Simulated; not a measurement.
Point defect: Mn on a Si site in SiC

Computed with an electronic-structure code, DFT PBE, scalar-relativistic, plane waves, PAW. Run with 420 eV cutoff, 2×2×2 k-mesh, Gaussian smearing of 0.01 eV, collinear spin.

Host crystal, relaxed:

```
CELL_PARAMETERS angstrom
3.09412 0.00000 0.00000
-1.54706 2.67959 0.00000
0.00000 0.00000 10.12934
ATOMIC_POSITIONS crystal
Si 0.66667 0.33333 0.93784
Si 0.33333 0.66667 0.43784
Si 0.00000 0.00000 0.68790
Si 0.00000 0.00000 0.18790
C 0.66667 0.33333 0.74981
C 0.33333 0.66667 0.24981
C 0.00000 0.00000 0.50045
C 0.00000 0.00000 0.00045
```

Supercell of 32 atoms, rows in host cell vectors: 2 0 0; -2 -2 0; 0 0 -1. Atoms relax at the host's cell, keeping the symmetry that the supercell leaves at the site. The cell is small, so energies carry finite-size errors of tenths of an eV. The host's Kohn–Sham gap is 2.22 eV. Atoms are taken from and returned to the elements' standard states. Charged cells are corrected for image charges with the computed static dielectric tensor (mean 10.6) and aligned with the host's potential at far atoms (alignment terms reach 0.23 eV; the program doubts the alignment in some charges, where it is up to 0.23 eV). No band-filling term is added, and the Fermi level counts from the host's valence band top.

Defect: Mn on a Si site at (0.667, 0.333, 0.938) of the host cell.

(1) What is the formation energy of the neutral defect?

(2) Does the neutral defect carry a moment, and how do its surroundings relax?

(3) Charges +1, 0, -1 were computed. Which is stable where in the gap?

Results:

(1) 2.58 eV.

(2) It changes the cell's moment by 3.00 μB. The nearest neighbours before are 3 C at 1.90 Å, 1 C at 1.91 Å; after relaxation the atoms near the site are 3 C at 1.95 Å, 1 C at 1.96 Å; the largest move is 0.05 Å.

(3) Among the charges computed the stable one is +1 at the valence band top, changing to 0 at 0.47 eV, changing to -1 at 1.63 eV. In charge -1 the cell has partly filled bands: a level of the defect may be part filled, the carrier may sit in the host's bands, or levels may cross between the k points, so transitions that involve it are doubtful. Other sites of the defect weren't tried. Levels between neighbouring charges: (+1/0) 0.47 eV, (0/-1) 1.63 eV.

Time and hardware: 7 of the runs behind this (inputs of 2 to 32 atoms) needed 1.4 to 96 s of wall time each (median 19 s), on 1 to 10 threads of various Intel Xeon processors (where recorded). Of these: PBE single point, 1.5 s on 4 threads; PBE relaxation (3 runs), 19 to 23 s each on 4 threads. Launch command of the longest: `dft run input.yaml --threads 10 --pin off --max-ram 40960MiB --backend cpu --events-out ev --progress --plain --runs-dir out`. The times give a sense of scale, and aren't a controlled comparison. Some machines were shared, so the times are rough. The program was a development build.
